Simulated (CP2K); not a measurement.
Crystal: HfS.

```
Hf S
1.0
     3.38520    0.00000    0.00000
    -1.69260    2.93167    0.00000
     0.00000    0.00000    3.42924
Hf S
1 1
Direct
  0.00000 0.00000 0.00000
  0.66667 0.33333 0.50000
```

The cell comes from a database or a generator and needn't be the stable form of this composition.

* Program: CP2K 2026.2
* Task: single point
* Functional: PBE
* Potentials or basis: POTENTIAL_UZH Hf GTH-PBE-q12, S GTH-PBE-q6; TZVP-MOLOPT-PBE-GTH basis
* Density cutoff: 6123 eV
* k mesh: 9 × 9 × 8
* Occupations: fermi-dirac, width 0.05 eV
* Spin: no spin polarisation

On this cell: pressure 1.4 GPa; largest force under 0.003 eV/Å; band gap on the k mesh none (metal or under the smearing width).

The same run follows on a disturbed copy (atoms moved at random, drawn with an rms of 0.05 Å):

```
Hf S
1.0
     3.38520    0.00000    0.00000
    -1.69260    2.93167    0.00000
     0.00000    0.00000    3.42924
Hf S
1 1
Direct
  0.99464 0.00236 0.00600
  0.66483 0.33717 0.51392
```

What does the disturbed cell give?

The energy (extrapolated to zero smearing) moves by +1.8 meV/atom; pressure 1.4 GPa; largest force 0.271 eV/Å; band gap on the k mesh none (metal or under the smearing width).

Forces in eV/Å, atoms in the order of the input:
```
Hf   0.098  0.046  0.249
S   -0.093 -0.043 -0.246
```

Stress tensor (GPa, compression positive):
```
 1.23 -0.22  0.05
-0.22  1.43  0.02
 0.05  0.02  1.66
```

Caveats: the basis of atomic orbitals isn't converged, which shifts pressures, moduli and gaps.

Of two timed runs behind this (PBE single point; inputs of 2 atoms), the shorter took 53 s of wall time and the longer 78 s, on one thread of Arm Neoverse V1. Launch command: `OMP_NUM_THREADS=1 cp2k.psmp -i hfs_scf.inp -o hfs_scf.out`. The hosts were shared with other jobs, which can slow a run.
